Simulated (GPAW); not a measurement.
Runs of GPAW 26.7.0 on Sb. Symmetry: Pm-3m, No. 221, cubic system. The conventional cell has a = 3.160 Å, b = 3.160 Å, c = 3.160 Å, α = 90.00°, β = 90.00°, γ = 90.00°. Sb (site symmetry m-3m) has 6 Sb at 3.16 Å as nearest neighbours. This isn't the form of Sb at room conditions, which is rhombohedral.

| task | level | potentials or basis | cell | k mesh | cutoff (eV) | maxiter | optimizer | fmax | max steps | convergence | gap on the mesh (eV) | pressure (GPa) | relaxed volume (Å³/atom) |
| --- | --- | --- | --- | --- | --- | --- | --- | --- | --- | --- | --- | --- | --- |
| relaxation of cell and atoms | PBEsol+D3(BJ) | PAW data sets generated in the run's folder for this functional, pw | relaxed | 8 × 8 × 8 | 600 | 150 | BFGS | 0.02 eV/Å | 60 | density=1e-05 forces=0.0001 | none | -0.1 | 27.60 |
| relaxation of cell and atoms | PBEsol+D3(BJ)+ATM | PAW data sets generated in the run's folder for this functional, pw | relaxed | 8 × 8 × 8 | 600 | 150 | BFGS | 0.02 eV/Å | 60 | density=1e-05 forces=0.0001 | none | -0.1 | 27.72 |
| relaxation of cell and atoms | PBEsol | PAW data sets generated in the run's folder for this functional, pw | relaxed | 8 × 8 × 8 | 600 | 150 | BFGS | 0.02 eV/Å | 60 | density=1e-05 forces=0.0001 | none | 0.0 | (a) |
| single point | r2SCAN | GPAW PAW data sets (gpaw-data 1.2.1), pw | as given | 7 × 7 × 7 | 500 | 120 | - | - | - | default | none | -4.4 | - |
| relaxation of cell and atoms | PBEsol+D4 | PAW data sets generated in the run's folder for this functional, pw | relaxed | 8 × 8 × 8 | 600 | 150 | BFGS | 0.02 eV/Å | 60 | density=1e-05 forces=0.0001 | none | 0.0 | (b) |
| relaxation of cell and atoms | PBEsol+D3 | PAW data sets generated in the run's folder for this functional, pw | relaxed | 8 × 8 × 8 | 600 | 150 | BFGS | 0.02 eV/Å | 60 | density=1e-05 forces=0.0001 | none | 0.0 | 28.35 |

Alike in all rows: no spin polarisation; smearing fermi-dirac 0.05 eV.

Question: Estimate the missing entries.

Answer: (a) 28.75; (b) 28.05.

Caveats: the real-space grid changes only in steps as the cell moves (some runs); pairwise dispersion overbinds metals, which lowers pressure and volume (some runs); the cutoff is short for stress and forces, so pressures can be off by a GPa or more (some runs); the PAW data sets were made with another functional, which shifts forces and pressure a little (some runs).

A k mesh can miss the band edges, and the runs leave out spin-orbit coupling on Sb.

A gap of «none» marks a metal or a gap under the smearing width.

Time and hardware: 6 timed runs behind this took 11 to 20 s of wall time each (median 19 s), on one thread of AMD EPYC 9R45 (Zen 5). For example: r2SCAN single point, 11 s; PBEsol cell relaxation, 18 s; PBEsol+D3 cell relaxation, 18 s; PBEsol+D3(BJ) cell relaxation, 19 s; PBEsol+D4 cell relaxation, 19 s. This isn't a like-for-like benchmark. The hosts were shared, so the times are rough.
